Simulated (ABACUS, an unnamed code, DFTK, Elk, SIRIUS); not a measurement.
Equation of state of ZrC under PBE

```
Zr C
1.0
     0.00000    2.36500    2.36500
     2.36500    0.00000    2.36500
     2.36500    2.36500    0.00000
Zr C
1 1
Direct
  0.50000 0.50000 0.50000
  0.00000 0.00000 0.00000
```

The cell was scaled at fixed shape and fractions and run with SIRIUS, all-electron FP-LAPW, apw+lo standard; PBE, k mesh 10 × 10 × 10 on the cell of 2 atoms, fermi-dirac occupations of 0.05 eV, no spin polarisation, no spin-orbit coupling. Energies are those that the program minimises, any entropy of the smearing included. For a metal such a mesh isn't converged to the digits shown.

| V (Å³/atom) | energy over the lowest row (meV/atom) |
| --- | --- |
| 12.4343 | 21.65 |
| 12.6989 | 6.59 |
| 12.9634 | 0.00 |
| 13.2280 | 1.20 |
| 13.4925 | 9.19 |
| 13.7571 | ? |
| 14.0217 | 43.53 |

Task: Fit the third-order Birch-Murnaghan form, give V0, B0 and B′, and predict the energy left open.

Result: With y = (V0/V)^(2/3), E = E0 + (9 V0 B0/16) [(y - 1)³ B′ + (y - 1)² (6 - 4y)]. Least squares through the rows shown give V0 = 13.0541 Å³/atom, E0 = -0.41 meV, B0 = 221.4 GPa (1 eV/Å³ = 160.218 GPa) and B′ = 4.04, with a largest miss of 0.04 meV. At V = 13.7571 the form with these constants gives 23.54 meV; the run gave 23.59 meV an atom. Other set-ups at this level, from all their volumes (Å³/atom, GPa): ABACUS, PseudoDojo NC SR 0.4.1 PBE standard, plane waves: V0 13.061, B0 221.6; the unnamed code, unnamed-code PAW (earlier soft set): V0 13.054, B0 221.9; DFTK, PseudoDojo SR PBE 0.4.1 standard (PBE): V0 13.060, B0 221.6; Elk, all-electron APW+lo, large basis: V0 13.055, B0 221.8. Measured volume: 12.96 Å³/atom (a printed reference work), so the fit lies +0.7 % from it. The runs are for a static lattice.

Wall times with 2 atoms in the input: PBE equation of state in the unnamed code, 5.2 s on one thread. The hosts were shared with other jobs. The unnamed code was a development build.
